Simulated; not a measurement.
# GaN: Be on a Ga site

Level of theory: DFT PBE, scalar-relativistic, plane waves, PAW. Settings: 420 eV cutoff, 3×3×3 k-mesh, Gaussian smearing of 0.01 eV, collinear spin in charge 0 alone.

Host crystal, relaxed:

```
CELL_PARAMETERS angstrom
3.21837 0.00000 0.00000
-1.60919 2.78719 0.00000
0.00000 0.00000 5.24317
ATOMIC_POSITIONS crystal
Ga 0.66667 0.33333 0.49913
Ga 0.33333 0.66667 0.99913
N 0.66667 0.33333 0.87587
N 0.33333 0.66667 0.37587
```

Supercell of 36 atoms, rows in host cell vectors: 1 2 -1; 1 -1 -1; -2 -1 -1. Atoms relax at the host's cell from a start displaced at random by 0.06 Å near the defect, so other minima may exist. The cell is small, so energies carry finite-size errors of tenths of an eV. The host's Kohn–Sham gap is 1.71 eV.

Starting moments were lost in some runs.

Defect: Be on a Ga site at (0.667, 0.333, 0.499) of the host cell, charge 0.

**Question.** Give the relaxed supercell.

**Answer.**
```xyz
36
Lattice="0.0000 5.5744 -5.2432 4.8276 -2.7872 -5.2432 -4.8276 -2.7872 -5.2432" Properties=species:S:1:pos:R:3 pbc="T T T"
Be    0.0045    3.7126   -7.8565
Ga    3.2408   -1.8974   -7.8751
Ga   -1.6451    0.9285  -13.1178
Ga    1.5914    0.9595   -7.8750
Ga   -3.2314   -1.8982   -7.8750
Ga    1.6541    0.9288  -13.1182
Ga    0.0050   -1.8613  -13.1174
Ga    0.0048   -1.8613   -7.8686
Ga   -1.5813    0.9595   -7.8751
Ga    3.2538    1.8373  -10.5320
Ga    1.5930   -0.9443   -5.1973
Ga   -3.2450    1.8374  -10.5315
Ga    0.0043    1.8910   -5.2886
Ga    0.0044   -3.7232  -10.4881
Ga    0.0048    1.8788  -10.4404
Ga   -1.6079   -0.9303  -10.4880
Ga   -1.5844   -0.9437   -5.1970
Ga    1.6172   -0.9300  -10.4883
N     0.0051    3.7133   -6.0231
N     3.2162   -1.8563   -5.8900
N    -1.5968    0.9294  -11.1326
N     1.6148    0.9174   -5.8897
N    -3.2067   -1.8562   -5.8895
N     1.6064    0.9294  -11.1333
N     0.0050   -1.8613  -11.1399
N     0.0044   -1.8613   -5.9057
N    -1.6053    0.9175   -5.8899
N    -1.5078   -0.9881   -3.2267
N     1.6180   -0.9296   -8.5130
N     1.5156   -0.9886   -3.2267
N     0.0045    1.9681   -8.4697
N     0.0047    1.8602   -3.2913
N     0.0041   -3.7246   -8.5129
N     3.2272    1.8526   -8.5343
N    -1.6097   -0.9297   -8.5128
N    -3.2181    1.8524   -8.5344
```
Around the defect: 1 N at 1.83 Å, 3 N at 1.85 Å. The run ended with a moment of 0.33 μB, which may not be the ground spin state.

Cost: 3 runs of about 50 core-minutes in all, on Intel Xeon Processor @ 2.70GHz (shared hosts).